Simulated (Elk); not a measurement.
# MgTe: equation of state with PBE

Crystal: MgTe.

```xyz
2
Lattice="0.0000 3.2320 3.2320 3.2320 0.0000 3.2320 3.2320 3.2320 0.0000" Properties=species:S:1:pos:R:3 pbc="T T T"
Te    1.6160    1.6160    1.6160
Mg    0.0000    0.0000    0.0000
```

The cell comes from a database or a generator and needn't be the stable form of this composition.

```json
{
  "Program": "Elk 11.2.3 (patched build)",
  "Task": "equation of state",
  "Functional": "PBE",
  "Potentials or basis": "APW+lo converged",
  "rgkmax": "10",
  "k mesh": "7 × 7 × 7",
  "Occupations": "fermi-dirac, width 0.05 eV",
  "Spin": "no spin polarisation"
}
```

- Equilibrium volume: 34.48 Å³/atom
- Bulk modulus: 34 GPa
- Pressure derivative of the bulk modulus: 4.1

Energy against volume, from the lowest point:
| volume (Å³/atom) | energy (meV/atom) |
| --- | --- |
| 31.735 | 26.67 |
| 32.410 | 14.62 |
| 33.086 | 6.41 |
| 33.761 | 1.64 |
| 34.436 | 0.00 |
| 35.111 | 1.16 |
| 35.787 | 4.90 |

All runs of the series together: 9.8 min on 4 threads of Arm Neoverse V1, with other jobs on the host.

Spin-orbit coupling is left out, which matters for the levels of Te.
